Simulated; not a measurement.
# AlAu (P1): convergence with k mesh

Aim: find how far k mesh must go before the results for AlAu settle, at r2SCAN. This setting moves, with any that are tied to it; all else stays.

All numbers are computed with an electronic-structure code; they aren't measurements. Logs are shortened: lines on timing, memory, paths and dates and some standing lists are left out, and cuts for length are marked.

### 1 The cell of the first run

The typed cell holds 2 atoms: a = 3.224 Å, b = 3.224 Å, c = 3.224 Å, α = 90.00°, β = 90.00°, γ = 90.00°.

The cell comes from a database or a generator and needn't be the stable form of this composition.

The cell isn't the ideal one: atoms moved at random, drawn with an rms of 0.05 Å.

### 2 With k mesh 3 × 3 × 3

input.yaml reads:

```yaml
crystal:
  lattice:
    - [3.223942, 0.0, 0.0]
    - [0.0, 3.223942, 0.0]
    - [0.0, 0.0, 3.223942]
  atoms:
    - { symbol: Au, position: [0.492207, 0.497015, 0.494156] }
    - { symbol: Al, position: [-0.005738, 0.008779, 0.009828] }
hamiltonian:
  xc: r2scan
  pseudopotentials: { kind: paw }
kpoints:
  mp_grid: { grid: [3, 3, 3] }
scf:
  occupations: { method: cold, width: 0.05 }
output:
  forces: true
  stress: true
  eigenvalues: true
```

Potentials or basis: built-in PAW.

Run with:

```
dft run input.yaml --threads 2 --pin off --max-ram 5632MiB --backend cpu --events-out ev --progress --plain --runs-dir out
```

Wall time 1.9 s (2 threads of Arm Neoverse V1, shared host); peak memory 0.33 GiB.

What came out:

- Free energy: -13703.9210 eV
- Pressure: -0.9 GPa
- Largest force: 0.141 eV/Å
- Band gap on the k mesh: none (metal or under the smearing width)

### 3 With k mesh 4 × 4 × 4

input.yaml: that of step 2 with these lines changed.

```diff
@@ -12,3 +12,3 @@
 kpoints:
-  mp_grid: { grid: [3, 3, 3] }
+  mp_grid: { grid: [4, 4, 4] }
 scf:
```

Potentials or basis: built-in PAW.

Run with:

```
dft run input.yaml --threads 2 --pin off --max-ram 5632MiB --backend cpu --events-out ev --progress --plain --runs-dir out
```

It took 2.7 s on 2 threads of Arm Neoverse V1, shared host; peak memory 0.35 GiB.

Results:

- Free energy: -13704.2956 eV
- Pressure: -6.4 GPa
- Largest force: 0.106 eV/Å
- Band gap on the k mesh: none (metal or under the smearing width)

### 4 With k mesh 5 × 5 × 5

input.yaml: that of step 3 with these lines changed.

```diff
@@ -12,3 +12,3 @@
 kpoints:
-  mp_grid: { grid: [4, 4, 4] }
+  mp_grid: { grid: [5, 5, 5] }
 scf:
```

Run with:

```
dft run input.yaml --threads 2 --pin off --max-ram 5632MiB --backend cpu --events-out ev --progress --plain --runs-dir out
```

Wall time 4.1 s (2 threads of Arm Neoverse V1, shared host); peak memory 0.38 GiB.

Results:

| Item | Value |
| --- | --- |
| Free energy | -13704.2924 eV |
| Pressure | -2.4 GPa |
| Largest force | 0.105 eV/Å |
| Band gap on the k mesh | none (metal or under the smearing width) |

### 5 With k mesh 6 × 6 × 6

input.yaml: that of step 4 with these lines changed.

```diff
@@ -12,3 +12,3 @@
 kpoints:
-  mp_grid: { grid: [5, 5, 5] }
+  mp_grid: { grid: [6, 6, 6] }
 scf:
```

Run with:

```
dft run input.yaml --threads 2 --pin off --max-ram 5632MiB --backend cpu --events-out ev --progress --plain --runs-dir out
```

Run time: 6 s. Hardware: 2 threads of Arm Neoverse V1, shared host; peak memory 0.41 GiB.

Results:

- Free energy: -13704.3736 eV
- Pressure: -4.4 GPa
- Largest force: 0.106 eV/Å
- Band gap on the k mesh: none (metal or under the smearing width)

### 6 With k mesh 7 × 7 × 7

input.yaml: that of step 5 with these lines changed.

```diff
@@ -12,3 +12,3 @@
 kpoints:
-  mp_grid: { grid: [6, 6, 6] }
+  mp_grid: { grid: [7, 7, 7] }
 scf:
```

Potentials or basis: built-in PAW.

Run with:

```
dft run input.yaml --threads 2 --pin off --max-ram 5632MiB --backend cpu --events-out ev --progress --plain --runs-dir out
```

Run time: 9 s. Hardware: 2 threads of Arm Neoverse V1, shared host; peak memory 0.45 GiB.

Results (log left out):

```
Free energy            : -13704.3800 eV
Pressure               : -5.1 GPa
Largest force          : 0.099 eV/Å
Band gap on the k mesh : none (metal or under the smearing width)
```

### 7 With k mesh 9 × 9 × 9

input.yaml: that of step 6 with these lines changed.

```diff
@@ -12,3 +12,3 @@
 kpoints:
-  mp_grid: { grid: [7, 7, 7] }
+  mp_grid: { grid: [9, 9, 9] }
 scf:
```

Run with:

```
dft run input.yaml --threads 2 --pin off --max-ram 5632MiB --backend cpu --events-out ev --progress --plain --runs-dir out
```

Wall time 18 s (2 threads of Arm Neoverse V1, shared host); peak memory 0.57 GiB.

The run converged. Its results:

```
Free energy            : -13704.3496 eV
Pressure               : -4.8 GPa
Largest force          : 0.095 eV/Å
Band gap on the k mesh : none (metal or under the smearing width)
```

### 8 With k mesh 11 × 11 × 11

input.yaml: that of step 7 with these lines changed.

```diff
@@ -12,3 +12,3 @@
 kpoints:
-  mp_grid: { grid: [9, 9, 9] }
+  mp_grid: { grid: [11, 11, 11] }
 scf:
```

Run with:

```
dft run input.yaml --threads 2 --pin off --max-ram 5632MiB --backend cpu --events-out ev --progress --plain --runs-dir out
```

Wall time 34 s (2 threads of Arm Neoverse V1, shared host); peak memory 0.76 GiB.

It converged, with:

```
Free energy            : -13704.3442 eV
Pressure               : -4.7 GPa
Largest force          : 0.089 eV/Å
Band gap on the k mesh : none (metal or under the smearing width)
```

### 9 With k mesh 13 × 13 × 13

input.yaml: that of step 8 with these lines changed.

```diff
@@ -12,3 +12,3 @@
 kpoints:
-  mp_grid: { grid: [11, 11, 11] }
+  mp_grid: { grid: [13, 13, 13] }
 scf:
```

Potentials or basis: built-in PAW.

Run with:

```
dft run input.yaml --threads 2 --pin off --max-ram 5632MiB --backend cpu --events-out ev --progress --plain --runs-dir out
```

The program printed:

```text
Warning: RAYON_NUM_THREADS=2 ignored (pool sized by the plan → 2); use --threads N
Engine: dft, aarch64-unknown-linux-gnu
Pseudopotentials: kind: paw
Pseudopotential: Au, paw, valence charge 19, recommended cutoff 500 eV (meta_gga), Au.paw
Pseudopotential: Al, paw, valence charge 3, recommended cutoff 500 eV (meta_gga), Al.paw
Functional definition: r2SCAN
  parameter k0 = 0.174
  parameter k1 = 0.065
  parameter a1 = 4.9479
  exchange = r2scan_x(k0 = k0, k1 = k1, a1 = a1)
  correlation = r2scan_c
Crystal: 2 atoms, lattice volume = 33.509 Å³
Basis set: ecut = 500 eV, 847 PW (Γ), exchange–correlation on 96×96×96 points (64 copies of the dense FFT grid, shifted against one another)
Bands: 15, of which v1, the nominal top of the filled ones, is band 11 counted from 1 (10 counted from 0)
Symmetry: 1 space group operations
Space group: P1 (ITA 1), of the structure as read, at distance tolerance 3.2e-5 Å
k-points: 1099 of 2197 (time reversal used)
Non-local potential: Au, projectors of the file, l = 0: 3, l = 1: 2, l = 2: 2, l = 3: 1
Non-local potential: Al, projectors of the file, l = 0: 2, l = 1: 2, l = 2: 1
PAW form: soft (Blöchl's): semilocal exchange-correlation on the pseudo side does not see the compensation charge
PAW frozen core: Au, regenerated for the run's functional (the file was generated under x = pbe(κ = 0.804, μ = 0.2195149727645171), c = pbe(β = 0.06672455060314922))
PAW frozen core: Al, regenerated for the run's functional (the file was generated under x = pbe(κ = 0.804, μ = 0.2195149727645171), c = pbe(β = 0.06672455060314922))
PAW one-centre angular grid: Au, 590 points (default); XC on 160 Gauss nodes
PAW one-centre angular grid: Al, 302 points (default); XC on 160 Gauss nodes
Initial density: superposition of atomic densities (neutral atoms: chi_scale 0, normalization atom), corrected by the library's trained network
Initial wavefunctions: pseudopotential atomic-orbital guess
Functional: x = r2scan, c = r2scan; τ floored in thin density (d = 2e-4 eV/Å³)
SCF iter   1: F=—  HF=-13704.351598 eV  |F-HF|=—  |Δ(HF+E_count)|=         —  Δρ=1.30e-2  dr2=9.99e-2  dr2_τ=1.98e-2  ethr=1.77e-3  ⟨swp⟩=4.9  Hψ=78172  notcnv=0
preconditioner: auto → none  [metal: Δε(μ)=0.037 eV  Ē_g=10.849 eV  σ=0.050 eV  W_gap=0.34  n_scr=6 (ndim 8)  ℏωp=24.0 eV  f_vac=0.000  D(μ)=0.65/eV (n_scr^D=0)  sad-step TF]
SCF iter   2: F=—  HF=-13704.351795 eV  |F-HF|=—  |Δ(HF+E_count)|=   1.97e-4  S|Δr|=    0.00e0  Δρ=5.56e-3  dr2=2.07e-2  dr2_τ=1.53e-3  ethr=4.54e-4  ⟨swp⟩=2.0  Hψ=29571  notcnv=0  defer=87
SCF iter   3: F=—  HF=-13704.346089 eV  |F-HF|=—  |Δ(HF+E_count)|=   5.71e-3  S|Δr|=    0.00e0  Δρ=1.22e-3  dr2=3.91e-4  dr2_τ=1.09e-4  ethr=9.39e-5  ⟨swp⟩=2.1  Hψ=27391  notcnv=0  defer=87
SCF iter   4: F=—  HF=-13704.346231 eV  |F-HF|=—  |Δ(HF+E_count)|=   1.42e-4  S|Δr|=    0.00e0  Δρ=4.46e-4  dr2=5.64e-5  dr2_τ=4.11e-6  ethr=1.78e-6  ⟨swp⟩=2.7  Hψ=26277  notcnv=0  defer=87
SCF iter   5: F=—  HF=-13704.346241 eV  |F-HF|=—  |Δ(HF+E_count)|=   9.79e-6  S|Δr|=    0.00e0  Δρ=4.76e-5  dr2=6.40e-7  dr2_τ=1.08e-7  ethr=2.56e-7  ⟨swp⟩=2.0  Hψ=27364  notcnv=0  defer=87
SCF iter   6: F=—  HF=-13704.346241 eV  |F-HF|=—  |Δ(HF+E_count)|=   3.09e-7  S|Δr|=    0.00e0  Δρ=1.86e-5  dr2=1.53e-7  dr2_τ=1.83e-8  ethr=4.55e-10  ⟨swp⟩=6.2  Hψ=76753  notcnv=0
SCF iter   7: F=-13704.346241 eV  HF=-13704.346241 eV  |F-HF|=8.04e-10  |Δ(HF+E_count)|=   3.63e-8  S|Δr|=    0.00e0  Δρ=3.03e-6  dr2=2.77e-9  dr2_τ=2.73e-10  ethr=4.55e-10  ⟨swp⟩=4.0  Hψ=52906  notcnv=0
SCF 1 converged in 7 iterations: F = -13704.346241 eV  dr2 = 2.77e-9
SCF converged after 7 iterations
Stability not checked: this state was not tested for a lower state beside it, because cold or Methfessel-Paxton smearing, or corrected tetrahedra, fill the levels in a way that the test cannot read (fill_not_monotonic; see scf.lower_state_search)
Free energy (F): -13704.346241 eV
Harris-Foulkes:  -13704.346241 eV  (|F-HF|=8.04e-10)
Internal energy: -13704.345839 eV  (E = F + TS)
E sigma→0 (E₀):  -13704.346107 eV
Entropy (-TS):   -0.000402 eV (-0.201 meV/atom)
Fermi energy:    15.251171 eV
--- Per-component energies (eV) ---
  E_band       = -323.031495
  E_kinetic    = 627.732558
  E_local      = -2475.186600  (includes V_loc(G=0)·N_el)
  E_nonlocal   = 81.383717
  E_hartree    = 1068.449327
  E_xc         = -255.696742
  E_vxc        = -340.666029  (∫ρ·V_xc dr)
  E_paw        = -10202.384302  (= ΣΔE_a)
  E_vpaw       = -376.343627  (= ΣTr[D̂ρ^β])
  E_aug_tail   = 0.000677  (compensation charges beyond the density's cutoff)
  E_vtau       = 23.150022  (kinetic-family band-sum trace: ∫τ·v_τ [+ j·A + Jᵃ·Aᵃ] dr)
  E_ewald      = -2548.408042
  E_core_change = -0.236432  (= ΣΔE_core)
  E_smearing   = -0.000402  (= −TS)
  E_closure    = 0.000000  (closes the sum)
  Σ components = -13704.346241   (vs F -13704.346241, Δ=0.00e0)
--- Forces (eV/Å), atoms counted from 1 ---
  atom   1  Au     0.01024935     0.05813939     0.07697874
  atom   2  Al    -0.01024104    -0.05809376    -0.07691834
  max |Σ_I F_I| component: 6.04e-5 eV/Å
--- Stress (GPa, compression-positive) ---
       -4.551415       0.021431       0.028763
        0.021431      -4.564673       0.165972
        0.028763       0.165972      -4.578055
  P = ⅓ Tr σ = -4.5647 GPa (-45.647 kbar)
--- Band table (eV; the first three rows and the last of 1099) ---
  k-point 0: bands = ["-93.8805", "-44.6928", "-44.6925", "-44.6913", "3.2295", "8.2339", "8.2353", "10.2015", "10.2068", "10.2082", "18.1864", "18.1888", "18.1917", "22.6492", "22.8189"]
  k-point 1: bands = ["-93.8804", "-44.6938", "-44.6926", "-44.6918", "3.3317", "8.2542", "8.2728", "10.1418", "10.1436", "10.2114", "17.3888", "18.3453", "18.3498", "22.7205", "22.7733"]
  k-point 2: bands = ["-93.8803", "-44.6989", "-44.6922", "-44.6915", "3.6343", "8.3111", "8.3694", "9.9748", "9.9767", "10.2299", "15.8719", "18.7995", "18.8036", "22.4400", "22.9252"]
  k-point 1098: bands = ["-93.8796", "-44.7250", "-44.6917", "-44.6905", "6.4639", "7.6296", "8.6906", "9.1827", "9.6210", "10.2148", "11.7250", "20.5970", "21.2374", "22.3888", "22.6522"]
```

Wall time 54 s (2 threads of Arm Neoverse V1, shared host); peak memory 1 GiB.

What came out:

| Quantity | Value |
| --- | --- |
| Free energy | -13704.3462 eV |
| Pressure | -4.6 GPa |
| Largest force | 0.097 eV/Å |
| Band gap on the k mesh | none (metal or under the smearing width) |

### 10 Summary

```tsv
k mesh	energy less the tightest run, at zero smearing (meV/atom)	pressure (GPa)	largest force (eV/Å)	SCF cycles	CPU time (s)	peak memory (GiB)
3 × 3 × 3	213.18	-0.93	0.141	7	3.5	0.33
4 × 4 × 4	25.53	-6.43	0.106	6	5.1	0.35
5 × 5 × 5	27.17	-2.41	0.105	7	7.9	0.38
6 × 6 × 6	-13.45	-4.39	0.106	7	12	0.41
7 × 7 × 7	-16.69	-5.09	0.099	7	18	0.45
9 × 9 × 9	-1.59	-4.76	0.095	7	35	0.57
11 × 11 × 11	1.10	-4.74	0.089	7	67	0.76
13 × 13 × 13	0.00	-4.56	0.097	7	110	1
```

Not settled before the last step: the energy (to 1 meV/atom), the pressure (to 0.1 GPa), the largest force (to 0.005 eV/Å). Meshes of other sizes hit other points, so gaps and Fermi surfaces needn't settle smoothly. The tightest run that finished is the yardstick and may itself not be fully converged.

Caveats: the PAW data sets come from PBE, with cores solved anew for the run's functional, which leaves a small shift of forces and pressure.
